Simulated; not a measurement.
A (101) slab of Ta2Si (I4/mcm (No. 140)), 18 planes, outer planes Ta (top) and Si (bottom), with 18 atoms (Ta12Si6) in a surface cell of A = 24.806 Å², as cut from the bulk:

```
CELL_PARAMETERS angstrom
5.06285 0.00000 0.00000
1.27556 4.89953 0.00000
0.00000 0.00000 26.44564
ATOMIC_POSITIONS crystal
Si 0.69814 0.69814 0.28360
Ta 0.83661 0.16325 0.29648
Ta 0.35841 0.03178 0.34500
Si 0.49689 0.49689 0.35788
Ta 0.96200 0.63537 0.37076
Ta 0.83054 0.15717 0.41928
Si 0.29565 0.29565 0.43216
Ta 0.43413 0.76076 0.44504
Ta 0.95593 0.62930 0.49356
Si 0.09441 0.09441 0.50644
Ta 0.55952 0.23289 0.51932
Ta 0.42805 0.75469 0.56784
Si 0.89316 0.89316 0.58072
Ta 0.03164 0.35828 0.59360
Ta 0.55344 0.22681 0.64212
Si 0.69192 0.69192 0.65500
Ta 0.15703 0.83040 0.66788
Ta 0.02557 0.35220 0.71640
```

Level of theory: DFT PBE, scalar-relativistic, plane waves, PAW. Cutoff 420 eV; k points 7×7×1 on the computed 18-atom cell (Γ-centred); Gaussian smearing, width 0.10 eV; no spin polarisation. A dipole correction removes the field between periodic images along c.

Against the same 18 atoms in the bulk, the slab as cut lies 10.343 eV higher and the relaxed slab 8.893 eV higher.

(1) Work out the surface energy before and after relaxation.

(2) What is the ideal work of this cut, per area?

Results:

(1) The slab has two faces, so γ = (E_slab − N·E_bulk)/(2A), the mean of both. As cut: 10.343/(2 × 24.806) = 0.2085 eV/Å², and 1 eV/Å² = 16.02 J/m², so γ = 3.34 J/m². Relaxed: 8.893/(2 × 24.806) = 0.1793 eV/Å² = 2.87 J/m². Relaxation recovers 14 % of the cost of cutting.

(2) Griffith's ideal work is 2γ: 6.68 J/m² if the new faces stay rigid, 5.74 J/m² if they relax. Other cuts parallel to this plane can cost less. One thickness was run, 18 planes, so γ can still shift with it.

The cost of this cut is mainly that of broken bonds: relaxation lowers γ only from 3.34 to 2.87 J/m², leaving a high value of the kind expected for a refractory compound held together by Ta d–d bonding and Ta d–Si p hybridisation. The position of the cut probably adds to it. In the coordinates, the planes group into tight Ta–Si–Ta triples separated by wider Ta–Ta gaps, and this cut passes inside a triple. It strands a Ta plane on one face and strips the outer Si of Ta neighbours on the other. A cut through the wider gap would keep the triples whole and is the natural candidate for a cheaper cleavage, although Ta–Ta bonds would still have to break there. The energy recovered on relaxation suggests that the exposed atoms strengthen their remaining bonds, as is usual at open metallic surfaces, but cannot make up for the lost neighbours. How the cost divides between the Ta and Si faces doesn't follow from these totals, so neither termination can be called the more stable.

Wall-clock times, where recorded: PBE cell relaxation (6 atoms), 77 s on 2 threads of Arm Neoverse V1; PBE single point (2 runs, 6 to 18 atoms), 43 s to 4.4 min each on 2 threads of Intel Xeon at 2.5 GHz (Skylake/Cascade Lake); PBE relaxation (18 atoms), 30 min on 2 threads of Intel Xeon at 2.5 GHz (Skylake/Cascade Lake). Launch command: `dft run input.yaml --threads 2 --pin off --max-ram 5120MiB --backend cpu --events-out ev --progress --plain --runs-dir out`. Each time covers all that its run computed. The hosts were shared, so the times are rough. The program was a development build.
